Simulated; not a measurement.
# A single-point run on LaCuSO

One self-consistent run on LaCuSO (a database entry, slightly rescaled), nothing relaxed, to see whether it is a metal or has a gap, how the charge is shared and how far the cell is from equilibrium.

All numbers below are computed with an electronic-structure code (DFT, r2SCAN, with U = 3.34 eV and J = 0.83 eV on Cu d, no spin polarisation, plane waves, PAW).

**Measured values to compare with.**

“Optimizing accuracy and efficacy in data-driven materials discovery for the solar production of hydrogen”, 2021, arxiv:2102.01154 quotes, for a bulk crystal of LaCuSO: band gap 3.1 eV.

How close the calculation comes is told below.

## (1) The cell

It takes space group P4/nmm (No. 129, tetragonal). Conventional cell: a = 3.969 Å, b = 3.969 Å, c = 8.459 Å, α = 90.00°, β = 90.00°, γ = 90.00°. O (site symmetry -4m2) has 4 La at 2.35 Å as nearest neighbours. S (site symmetry 4mm) is surrounded by 4 Cu at 2.41 Å. La (site symmetry 4mm) is surrounded by 4 O at 2.35 Å. Around Cu (site symmetry -4m2) lie 4 S at 2.41 Å.

Coordinates:

```
O S La Cu
1.0
     3.96871    0.00000    0.00000
     0.00000    3.96871    0.00000
     0.00000    0.00000    8.45873
O S La Cu
2 2 2 2
Direct
  0.25000 0.75000 0.00000
  0.75000 0.25000 0.00000
  0.25000 0.25000 0.66100
  0.75000 0.75000 0.33900
  0.25000 0.25000 0.14780
  0.75000 0.75000 0.85220
  0.25000 0.75000 0.50000
  0.75000 0.25000 0.50000
```

The run starts from a saved solution of this cell (checkpoint.read), perhaps found on another mesh.

## (2) The run

input.yaml

```yaml
crystal:
  lattice:
    - [3.96870784, 0.0, 0.0]
    - [0.0, 3.96870784, 0.0]
    - [0.0, 0.0, 8.45872786]
  atoms:
    - { symbol: O, position: [0.25, 0.75, 0.0] }
    - { symbol: O, position: [0.75, 0.25, 0.0] }
    - { symbol: S, position: [0.25, 0.25, 0.661] }
    - { symbol: S, position: [0.75, 0.75, 0.339] }
    - { symbol: La, position: [0.25, 0.25, 0.1478] }
    - { symbol: La, position: [0.75, 0.75, 0.8522] }
    - { symbol: Cu, position: [0.25, 0.75, 0.5] }
    - { symbol: Cu, position: [0.75, 0.25, 0.5] }
  symmetry: { tolerance: 0.0003 }
kpoints:
  mp_grid: { grid: [7, 7, 3], shift: [0, 0, 0] }
  band_path:
    path:
      - [0.0, 0.0, 0.0]
      - [0.0, 0.5, 0.0]
      - [0.5, 0.5, 0.0]
      - [0.0, 0.0, 0.0]
      - [0.0, 0.0, 0.5]
      - [0.0, 0.5, 0.5]
      - [0.5, 0.5, 0.5]
      - [0.0, 0.0, 0.5]
      - [0.0, 0.5, 0.0]
      - [0.0, 0.5, 0.5]
      - [0.5, 0.5, 0.0]
    npoints: 6
magnetization:
  spin_polarized: false
scf:
  occupations: { method: fermi_dirac }
  lower_state_search: "off"
  max_iter: 200
hamiltonian:
  pseudopotentials: { kind: paw }
  xc: r2scan
  hubbard:
    projectors: all-electron-ortho-atomic
    sites: [{ species: Cu, l: d, u: 3.34, j: 0.83 }]
basis:
  ecutwfc: 500
  fft_grid_basis: typed
output:
  forces: true
  stress: true
  eigenvalues: true
  bader: true
  populations: true
  elf: true
  write_potential: true
  volumetric_format: npy
  dos:
    e_range: [-12, 8]
    de: 0.05
    projected: { site_lists: { Cu: [Cu], La: [La], O: [O], S: [S] } }
checkpoint:
  read: saved_state
```

The program printed, shortened:

```text
Warning: RAYON_NUM_THREADS=1 ignored (pool sized by the plan → 1); use --threads N
O: projections on atomic orbitals take those of the free atom [He] 2s2 2p4, of charge +0.00 (hamiltonian.pseudopotentials.projection_atoms); the dataset's partial waves leave at most 1.9e-8 of an orbital's norm unspanned inside its sphere
S: projections on atomic orbitals take those of the free atom [Ne] 3s2 3p4, of charge +0.00 (hamiltonian.pseudopotentials.projection_atoms); the dataset's partial waves leave at most 1.6e-7 of an orbital's norm unspanned inside its sphere
La: projections on atomic orbitals take those of the free atom [Kr 4d10] 4f0 5s2 5p6 5d1 6s2, of charge +0.00 (hamiltonian.pseudopotentials.projection_atoms); the dataset's partial waves leave at most 1.9e-5 of an orbital's norm unspanned inside its sphere
Cu: projections on atomic orbitals take those of the free atom [Ne] 3s2 3p6 3d10 4s1, of charge +0.00 (hamiltonian.pseudopotentials.projection_atoms); the dataset's partial waves leave at most 2.0e-6 of an orbital's norm unspanned inside its sphere
[...]
Pseudopotentials: kind: paw
Pseudopotential: O, paw, valence charge 6, recommended cutoff 500 eV (meta_gga), O.paw
Pseudopotential: S, paw, valence charge 6, recommended cutoff 500 eV (meta_gga), S.paw
Pseudopotential: La, paw, valence charge 11, recommended cutoff 500 eV (meta_gga), La.paw
Pseudopotential: Cu, paw, valence charge 19, recommended cutoff 500 eV (meta_gga), Cu.paw
[...]
  site 6 (l=d): U=3.3400  J=0.8300  Tr N=9.8525  E_int=129.783685  E_dc=129.601530  E_U=0.182155
  site 7 (l=d): U=3.3400  J=0.8300  Tr N=9.8525  E_int=129.783685  E_dc=129.601530  E_U=0.182155
--- Forces (eV/Å), atoms counted from 1 ---
  atom   1  O      0.00000000     0.00000000     0.00000000
  atom   2  O      0.00000000     0.00000000    -0.00000000
  atom   3  S      0.00000000     0.00000000     0.00228336
  atom   4  S      0.00000000     0.00000000    -0.00228336
  atom   5  La     0.00000000     0.00000000     0.26188403
  atom   6  La     0.00000000     0.00000000    -0.26188403
  atom   7  Cu     0.00000000     0.00000000     0.00000000
  atom   8  Cu     0.00000000     0.00000000    -0.00000000
[...]
--- Stress (GPa, compression-positive) ---
        2.082476       0.000000       0.000000
        0.000000       2.082476       0.000000
        0.000000       0.000000       2.597641
  P = ⅓ Tr σ = 2.2542 GPa (22.542 kbar)
--- Band table (eV; the first three rows and the last of 20) ---
[...]
Occupation matrices written to <dir>
--- Löwdin populations: 8 sites ---
  site symbol       q [e]
     0      O      6.5165
     1      O      6.5165
     2      S      6.6511
     3      S      6.6511
     4     La     10.2184
     5     La     10.2184
     6     Cu     18.4241
     7     Cu     18.4241
  spilling = 0.004522 (of n_electrons = 84.000000)
--- Bader charges: 8 sites ---
  site symbol  charge [e]  shift [e]
     0      O     -1.3315     0.0003
     1      O     -1.3315     0.0003
     2      S     -1.1272     0.0017
     3      S     -1.1272     0.0017
     4     La      2.0456     0.0003
     5     La      2.0456     0.0003
     6     Cu      0.4130     0.0017
     7     Cu      0.4130     0.0017
  estimated error of the sums over rays = 3.5e-4 e
```

Wall time 90 s (1 thread of an Arm CPU, shared host); peak memory 1 GiB.

## (3) Forces on the atoms, stress on the cell

The largest forces, with each atom's nearest neighbour:

```tsv
atom	force (eV/Å)	nearest	distance (Å)	direction
La6	0.262	O1	2.35	(others are as near)
La5	0.262	O1	2.35	(others are as near)
```

Diagonalising the stress gives 2.08, 2.08, 2.60 GPa, so P = 2.25 GPa (positive in compression).

## (4) The band path (bands.tsv)

Levels near the valence-band top on the mesh at the path's corners (eV):

```tsv
point	band 40	band 41	band 42	band 43	band 44	band 45
Γ	-0.30	0.00	0.00	2.26	2.73	2.88
X	-0.83	-0.81	-0.81	2.93	2.93	3.32
M	-2.13	-1.57	-1.57	3.47	3.47	3.77
Γ	-0.30	0.00	0.00	2.26	2.73	2.88
Z	-0.77	-0.11	-0.11	2.35	2.76	3.00
R	-0.77	-0.75	-0.75	3.01	3.01	3.37
A	-2.23	-1.57	-1.57	3.60	3.60	3.86
Z	-0.77	-0.11	-0.11	2.35	2.76	3.00
X	-0.83	-0.81	-0.81	2.93	2.93	3.32
R	-0.77	-0.75	-0.75	3.01	3.01	3.37
M	-2.13	-1.57	-1.57	3.47	3.47	3.77
```

The same bands between the corners:

```
distance (1/Å)  band 42  band 43
          0.00     0.00     2.26
          0.26    -0.12     2.66
          0.53    -0.43     2.90
          0.79    -0.81     2.93
          1.06    -0.88     3.07
          1.32    -1.33     3.22
          1.58    -1.57     3.47
          1.96    -1.05     3.13
          2.33    -0.53     3.19
          2.70     0.00     2.26
          2.83    -0.03     2.28
          2.95    -0.08     2.32
          3.07    -0.11     2.35
          3.34    -0.24     2.77
          3.60    -0.51     2.99
          3.87    -0.75     3.01
          4.13    -0.88     3.27
          4.39    -1.37     3.48
          4.66    -1.57     3.60
          5.03    -1.08     3.34
          5.40    -0.35     3.15
          5.78    -0.11     2.35
          6.07    -0.21     2.73
          6.36    -0.44     2.90
          6.65    -0.81     2.93
          6.77    -0.79     2.95
          6.90    -0.77     2.99
          7.02    -0.75     3.01
          7.31    -0.88     3.22
          7.61    -1.34     3.28
          7.90    -1.57     3.47
```

## (5) Density of states

Counts of states in windows (eV from the Fermi level; tetrahedra), total and projected:

```tsv
from	to	total	Cu d	La d	La f	O p	S p
-7.0	-6.0	3.87	0.64	0.25	0.01	0.17	1.96
-6.0	-5.0	8.89	2.76	0.81	0.04	1.33	3.55
-5.0	-4.0	10.96	4.09	1.04	0.20	4.50	0.64
-4.0	-3.0	12.53	8.24	0.25	0.18	2.88	0.58
-3.0	-2.0	4.73	2.64	0.14	0.05	0.19	1.52
-2.0	-1.0	3.05	1.21	0.10	0.05	0.09	1.48
-1.0	0.0	0.00	0.00	0.00	0.00	0.00	0.00
0.0	1.0	0.00	0.00	0.00	0.00	0.00	0.00
1.0	2.0	2.40	0.05	0.89	0.63	0.05	0.10
```

On the mesh the valence top lies at -1.19 eV and the conduction bottom at 1.07 eV on this scale. The bands computed are complete only to about 2.9 eV above the Fermi level.

## (6) How the electrons are shared

Gathered by element (positive charge: electrons given up): Löwdin charges also hold the electrons that the projection spills.

```tsv
element	atoms	Bader charge (e)	Bader volume (Å³)	Löwdin charge (e)
O	2	-1.33	12.5	-0.52
S	2	-1.13	22.7	-0.65
La	2	+2.05	18.7	+0.78
Cu	2	+0.41	12.7	+0.58
```

Löwdin charges rest on a small set of atomic orbitals that misses 0.5 % of the electrons, so they need not add up to the cell's charge and can differ from Bader's even in sign.

Occupation eigenvalues of the Hubbard shells:

```tsv
atom	shell	spin	eigenvalues
Cu7	d	each	0.98 0.98 0.98 0.99 0.99
Cu8	d	each	0.98 0.98 0.98 0.99 0.99
```

## (7) Maps of the fields

Maps in the plane spanned by a and b at height 0.500 along c (axes of the input's cell), one cell: a runs left to right (12 points from zero), b bottom to top (12 points), 90° apart. Inside the augmentation spheres the fields are the smooth ones.

Valence density. Values in e/Å³, 12 rows by 12 columns:
```
 0.21  0.44  1.52  2.60  1.52  0.44  0.21  0.17  0.18  0.20  0.18  0.17
 0.30  1.52 10.40 25.20 10.40  1.52  0.30  0.18  0.18  0.19  0.18  0.18
 0.36  2.60 25.20 70.60 25.20  2.60  0.36  0.20  0.19  0.19  0.19  0.20
 0.30  1.52 10.40 25.20 10.40  1.52  0.30  0.18  0.18  0.19  0.18  0.18
 0.21  0.44  1.52  2.60  1.52  0.44  0.21  0.17  0.18  0.20  0.18  0.17
 0.17  0.21  0.30  0.36  0.30  0.21  0.17  0.21  0.30  0.36  0.30  0.21
 0.21  0.17  0.18  0.20  0.18  0.17  0.21  0.44  1.52  2.60  1.52  0.44
 0.30  0.18  0.18  0.19  0.18  0.18  0.30  1.52 10.40 25.20 10.40  1.52
 0.36  0.20  0.19  0.19  0.19  0.20  0.36  2.60 25.20 70.60 25.20  2.60
 0.30  0.18  0.18  0.19  0.18  0.18  0.30  1.52 10.40 25.20 10.40  1.52
 0.21  0.17  0.18  0.20  0.18  0.17  0.21  0.44  1.52  2.60  1.52  0.44
 0.17  0.21  0.30  0.36  0.30  0.21  0.17  0.21  0.30  0.36  0.30  0.21
```

ELF. Ten even steps from '0' (0.13) to '9' (0.93):
```
000100001110
003630012321
016961013331
003630012321
000100001110
000000000000
001110000100
012321003630
013331016961
012321003630
001110000100
000000000000
```

Atoms within 0.2 Å of the plane, in fractions of a and b: Cu at (0.25, 0.75), Cu at (0.75, 0.25).

Along short contacts, where the density is least:

```tsv
contact	length (Å)	minimum at (fraction)	density (e/Å³)	ELF
O1–La5	2.345	0.45	0.481	0.22
S3–Cu7	2.407	0.55	0.400	0.19
Cu7–Cu8	2.806	0.50	0.173	0.14
```

```
fraction  O1–La5  S3–Cu7  Cu7–Cu8
     0.2    3.53    1.05     5.34
     0.3    1.27    1.02    0.764
     0.4   0.565   0.654    0.237
     0.5   0.528   0.422    0.173
     0.6   0.973   0.463    0.237
     0.7    1.55    1.71    0.764
     0.8    1.61     9.4     5.34
```

(Smooth valence density in e/Å³ at fractions of each contact.)

## (8) Outcome

```
           quantity                                   value
      largest force                        0.262 eV/Å on La
           pressure                                 2.3 GPa
gap (mesh and path)                         2.26 eV, direct
      Bader charges  O -1.33, S -1.13, La +2.05, Cu +0.41 e
```

In words: The levels show a gap of 2.26 eV, direct at the points sampled; within 0.7 eV of the edges the states project mainly on S p (52 %) and Cu d (37 %) below and La d (34 %) and La f (31 %) above. The atoms are not at rest: the largest force, 0.26 eV/Å, acts on La. By Bader's partition La gives up most (+2.05 e) and O takes most (-1.33 e). At 2.3 GPa the cell is compressed and would expand.

Against the measured gap of LaCuSO, 3.1 eV (quoted in “Optimizing accuracy and efficacy in data-driven materials discovery for the solar production of hydrogen”, 2021, arxiv:2102.01154), the calculated 2.26 eV is off by -27.1 %. The calculation is for zero temperature, without spin-orbit coupling, at a pressure of 2.3 GPa, and reads a Kohn-Sham gap on the points sampled.
